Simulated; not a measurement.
# EuS (Fm-3m): a series of runs, part 2 of 2

Earlier steps stand in the parts before.

## Step 4: Band structure, r2SCAN, collinear spin, ferromagnetic start

input.yaml

```yaml
crystal:
  lattice:
    - [0.0, 2.9785, 2.9785]
    - [2.9785, 0.0, 2.9785]
    - [2.9785, 2.9785, 0.0]
  atoms:
    - { symbol: Eu, position: [0.0, 0.0, 0.0], spin: 7.0 }
    - { symbol: S, position: [0.5, 0.5, 0.5] }
hamiltonian:
  xc: r2scan
  pseudopotentials: { kind: paw }
magnetization:
  spin_polarized: true
kpoints:
  mp_grid: { grid: [8, 8, 8] }
  band_path:
    path:
      - [[0.0, 0.0, 0.0], [0.5, 0.0, 0.5], [0.5, 0.25, 0.75], [0.375, 0.375, 0.75], [0.0, 0.0, 0.0], [0.5, 0.5, 0.5], [0.625, 0.25, 0.625], [0.5, 0.25, 0.75], [0.5, 0.5, 0.5], [0.375, 0.375, 0.75]]
      - [[0.625, 0.25, 0.625], [0.5, 0.0, 0.5]]
    npoints: 14
scf:
  occupations: { method: fermi_dirac, width: 0.05 }
  n_extra_bands: 6
output:
  forces: true
  stress: true
  eigenvalues: true
  fatbands: false
```

Potentials or basis: built-in PAW.

The run is started by

```
$ dft run input.yaml --threads 2 --pin off --max-ram 5632MiB --backend cpu --events-out ev --progress --plain --runs-dir out
```

Output:

```text
Warning: the band count 18 (scf.n_extra_bands) hosts the net moment |M| = 7.0000 μB (N_el = 23) but caps the reachable moment at 2·n_bands − N_el = 13.0000 μB, below the 19 bands that the automatic rule leaves for it — a moment growing past the seed, or the majority channel's smearing tail, pins there with fewer empty majority states than that count leaves; raise or omit scf.n_extra_bands unless the cap is intended
Warning: RAYON_NUM_THREADS=2 ignored (pool sized by the plan → 2); use --threads N
scf.n_extra_bands = 6 over 12 filled bands (N_el = 23.0): the run solves 18 bands
Engine: dft, x86_64-unknown-linux-gnu
Pseudopotentials: kind: paw
Pseudopotential: Eu, paw, valence charge 17, recommended cutoff 500 eV (meta_gga), Eu.paw
Pseudopotential: S, paw, valence charge 6, recommended cutoff 500 eV (meta_gga), S.paw
Functional definition: r2SCAN
  parameter k0 = 0.174
  parameter k1 = 0.065
  parameter a1 = 4.9479
  exchange = r2scan_x(k0 = k0, k1 = k1, a1 = a1)
  correlation = r2scan_c
Crystal: 2 atoms, lattice volume = 52.847 Å³
Basis set: ecut = 500 eV, 1363 PW (Γ), exchange–correlation on 128×128×128 points (64 copies of the dense FFT grid, shifted against one another)
Bands: 18, of which v1, the nominal top of the filled ones, is band 12 counted from 1 (11 counted from 0)
Symmetry: 48 space group operations
Space group: Fm-3m (ITA 225), of the structure as read, at distance tolerance 3.8e-5 Å
Magnetic group: BNS 225.116 (UNI 1618), of the structure as read, at distance tolerance 3.8e-5 Å
k-points: 29 of 512
Non-local potential: Eu, projectors of the file, l = 0: 3, l = 1: 2, l = 2: 2, l = 3: 3
Non-local potential: S, projectors of the file, l = 0: 2, l = 1: 2, l = 2: 2
PAW form: soft (Blöchl's): semilocal exchange-correlation on the pseudo side does not see the compensation charge
[... 41 lines left out ...]
E sigma→0 (E₀):  -9690.935805 eV
Entropy (-TS):   -0.006240 eV (-3.120 meV/atom)
Fermi energy:    10.345694 eV
--- Per-component energies (eV) ---
  E_band       = -16.692826
  E_kinetic    = 458.738437
  E_local      = -2154.492697  (includes V_loc(G=0)·N_el)
  E_nonlocal   = 501.797502
  E_hartree    = 854.003728
  E_xc         = -263.879555
  E_vxc        = -321.384008  (∫ρ·V_xc dr)
  E_paw        = -7017.626396  (= ΣΔE_a)
  E_vpaw       = -226.823655  (= ΣTr[D̂ρ^β])
  E_aug_tail   = 0.000001  (compensation charges beyond the density's cutoff)
  E_vtau       = 17.469636  (kinetic-family band-sum trace: ∫τ·v_τ [+ j·A + Jᵃ·Aᵃ] dr)
  E_ewald      = -2069.644683
  E_core_change = 0.170977  (= ΣΔE_core)
  E_smearing   = -0.006240  (= −TS)
  E_closure    = 0.000000  (closes the sum)
  Σ components = -9690.938925   (vs F -9690.938925, Δ=0.00e0)
--- Forces (eV/Å), atoms counted from 1 ---
  atom   1  Eu    -0.00000000    -0.00000000    -0.00000000
  atom   2  S      0.00000000    -0.00000000    -0.00000000
  max |Σ_I F_I| component: 8.91e-30 eV/Å
--- Stress (GPa, compression-positive) ---
       -2.107332       0.000000      -0.000000
       -0.000000      -2.107332      -0.000000
        0.000000       0.000000      -2.107332
  P = ⅓ Tr σ = -2.1073 GPa (-21.073 kbar)
--- Band table (eV; the first three rows and the last of 58) ---
  k-point 0 ↑: bands = ["-32.5134", "-10.6284", "-10.6284", "-10.6284", "-3.8172", "7.3240", "7.3240", "7.3240", "9.8870", "10.0215", "10.0215", "10.0215", "10.3457", "10.3457", "10.3457", "11.6181", "11.6181", "11.6181"]
  k-point 1 ↑: bands = ["-32.5115", "-10.6805", "-10.6318", "-10.6318", "-3.6966", "6.8029", "7.1253", "7.1253", "9.8826", "9.9939", "9.9939", "10.0222", "10.1881", "10.2192", "10.2192", "11.7203", "11.9152", "11.9152"]
  k-point 2 ↑: bands = ["-32.5069", "-10.8013", "-10.6398", "-10.6398", "-3.4006", "5.8245", "6.7117", "6.7117", "9.8740", "9.9443", "9.9443", "10.0238", "10.0645", "10.0762", "10.0762", "12.0515", "12.6592", "12.6592"]
  k-point 28 ↓: bands = ["-28.8106", "-8.1892", "-8.1892", "-8.1647", "-3.2250", "6.1527", "6.5665", "6.5665", "12.8859", "12.8859", "15.2025", "15.5947", "16.1499", "16.1499", "16.3481", "16.4821", "16.5103", "16.5482"]
```

Run time: 8.3 s. Hardware: 2 threads of Intel Xeon Platinum 8488C (Sapphire Rapids), shared host; peak memory 0.65 GiB.

Results:

```yaml
Free_energy: -9690.9389 eV
Pressure: -2.1 GPa
Band_gap_on_the_k_mesh: none (metal or under the smearing width)
Net_moment: 6.99 μB per cell
Absolute_moment: 7.14 μB per cell
Site_moments: Eu +6.81; S -0.07 μB
```

Levels at the corners of the path, in eV from the Fermi level:
Spin up:
| point | band 12 | band 13 | band 14 | band 15 | band 16 | band 17 | band 18 |
| --- | --- | --- | --- | --- | --- | --- | --- |
| Γ | -0.32 | 0.00 | 0.00 | 0.00 | 1.27 | 1.27 | 1.27 |
| X | -0.37 | -0.37 | -0.33 | -0.15 | -0.15 | 3.32 | 3.71 |
| W | -0.38 | -0.34 | -0.33 | -0.31 | 2.12 | 2.12 | 3.92 |
| K | -0.37 | -0.37 | -0.32 | -0.27 | 0.96 | 3.93 | 4.32 |
| Γ | -0.32 | 0.00 | 0.00 | 0.00 | 1.27 | 1.27 | 1.27 |
| L | -0.35 | -0.35 | -0.32 | -0.32 | 3.24 | 3.53 | 3.93 |
| U | -0.37 | -0.37 | -0.32 | -0.27 | 0.96 | 3.93 | 4.32 |
| W | -0.38 | -0.34 | -0.33 | -0.31 | 2.12 | 2.12 | 3.92 |
| L | -0.35 | -0.35 | -0.32 | -0.32 | 3.24 | 3.53 | 3.93 |
| K | -0.37 | -0.37 | -0.32 | -0.27 | 0.96 | 3.93 | 4.32 |
| U | -0.37 | -0.37 | -0.32 | -0.27 | 0.96 | 3.93 | 4.32 |
| X | -0.37 | -0.37 | -0.33 | -0.15 | -0.15 | 3.32 | 3.71 |
Spin down:
| point | band 4 | band 5 | band 6 | band 7 | band 8 | band 9 | band 10 | band 11 | band 12 | band 13 |
| --- | --- | --- | --- | --- | --- | --- | --- | --- | --- | --- |
| Γ | -18.30 | -14.16 | -2.86 | -2.86 | -2.86 | 1.96 | 2.11 | 2.11 | 2.11 | 3.13 |
| X | -18.43 | -13.84 | -3.99 | -3.21 | -3.21 | 0.02 | 4.42 | 4.59 | 5.57 | 5.79 |
| W | -18.51 | -13.57 | -4.19 | -3.78 | -3.78 | 2.54 | 2.54 | 4.86 | 5.25 | 5.80 |
| K | -18.39 | -13.58 | -4.17 | -3.91 | -3.61 | 1.37 | 4.40 | 5.18 | 5.20 | 5.53 |
| Γ | -18.30 | -14.16 | -2.86 | -2.86 | -2.86 | 1.96 | 2.11 | 2.11 | 2.11 | 3.13 |
| L | -18.33 | -13.14 | -5.35 | -4.00 | -4.00 | 3.27 | 4.43 | 5.19 | 5.19 | 5.28 |
| U | -18.39 | -13.58 | -4.17 | -3.91 | -3.61 | 1.37 | 4.40 | 5.18 | 5.20 | 5.53 |
| W | -18.51 | -13.57 | -4.19 | -3.78 | -3.78 | 2.54 | 2.54 | 4.86 | 5.25 | 5.80 |
| L | -18.33 | -13.14 | -5.35 | -4.00 | -4.00 | 3.27 | 4.43 | 5.19 | 5.19 | 5.28 |
| K | -18.39 | -13.58 | -4.17 | -3.91 | -3.61 | 1.37 | 4.40 | 5.18 | 5.20 | 5.53 |
| U | -18.39 | -13.58 | -4.17 | -3.91 | -3.61 | 1.37 | 4.40 | 5.18 | 5.20 | 5.53 |
| X | -18.43 | -13.84 | -3.99 | -3.21 | -3.21 | 0.02 | 4.42 | 4.59 | 5.57 | 5.79 |

Caveat: the magnetic or orbital state may not be the lowest; spin-orbit coupling is left out, which moves the levels of the heavy elements; a cell with one magnetic atom can't hold antiferromagnetic order, which such compounds often take; without U or exact exchange the f levels are misplaced, which can close gaps and shift moments and volumes; the PAW data sets come from PBE, with cores solved anew for the run's functional, which leaves a small shift of forces and pressure. The state reached can hang on the start; a lower one may exist.

## Step 5: Overview

| level | cutoff (eV) | gap on the mesh (eV) | pressure (GPa) | moment (μB) |
| --- | --- | --- | --- | --- |
| revPBE | 420 | none | -0.8 | 6.99 |
| BLYP | 420 | none | 0.7 | 6.98 |
| r2SCAN | 500 | none | -2.1 | 6.99 |

Alike in all rows: task band structure; potentials or basis built-in PAW; spin collinear, ferromagnetic start; cell as given; k mesh 8 × 8 × 8; smearing fermi-dirac 0.05 eV.

Every run on the cell as given and a fine mesh finds a metal. The pressure there spans -2.1 GPa (r2SCAN) to 0.7 GPa (BLYP); a positive pressure means that this level wants a larger cell, a negative one a smaller.

Caveats: spin-orbit coupling is left out, which moves the levels of the heavy elements; a cell with one magnetic atom can't hold antiferromagnetic order, which such compounds often take; without U or exact exchange the f levels are misplaced, which can close gaps and shift moments and volumes; the PAW data sets come from PBE, with cores solved anew for the run's functional, which leaves a small shift of forces and pressure; the magnetic or orbital state may not be the lowest (some runs).

Total energies depend on the potentials used, so only differences within one code and one set of settings carry meaning.

## Step 6: Against experiment

Step 2. Measured gap of EuS: 1.72 eV (optical; 300 K; powder; “Crystal-field mediated electronic transitions of EuS up to 35 GPa”, 2022, pmc:8786971). This calculation gives 0.00 eV (-1.72 eV). So large a miss can be the level of theory's own, or it may mean another phase, state or a wrong row. Spin-orbit coupling on Eu is left out. The value is that of revPBE on a finite k mesh, which can miss the band edges, without temperature or zero-point motion. Semilocal functionals fall short of measured gaps as a rule. The run's magnetic order (collinear spin, ferromagnetic start) needn't be the measured crystal's.

Step 3. Against the measured gap of EuS, 1.72 eV (optical; 300 K; powder; “Crystal-field mediated electronic transitions of EuS up to 35 GPa”, 2022, pmc:8786971), the calculated 0.00 eV is off by -1.72 eV. So large a miss can be the level of theory's own, or it may mean another phase, state or a wrong row. Spin-orbit coupling on Eu is left out. The value is that of BLYP on a finite k mesh, which can miss the band edges, without temperature or zero-point motion. Semilocal functionals fall short of measured gaps as a rule. The run's magnetic order (collinear spin, ferromagnetic start) needn't be the measured crystal's.

Step 4. A measured gap of EuS is 1.72 eV (optical; 300 K; powder; “Crystal-field mediated electronic transitions of EuS up to 35 GPa”, 2022, pmc:8786971); the calculated 0.00 eV misses it by -1.72 eV. So large a miss can be the level of theory's own, or it may mean another phase, state or a wrong row. Spin-orbit coupling on Eu is left out. The value is that of r2SCAN on a finite k mesh, which can miss the band edges, without temperature or zero-point motion. The run's magnetic order (collinear spin, ferromagnetic start) needn't be the measured crystal's.
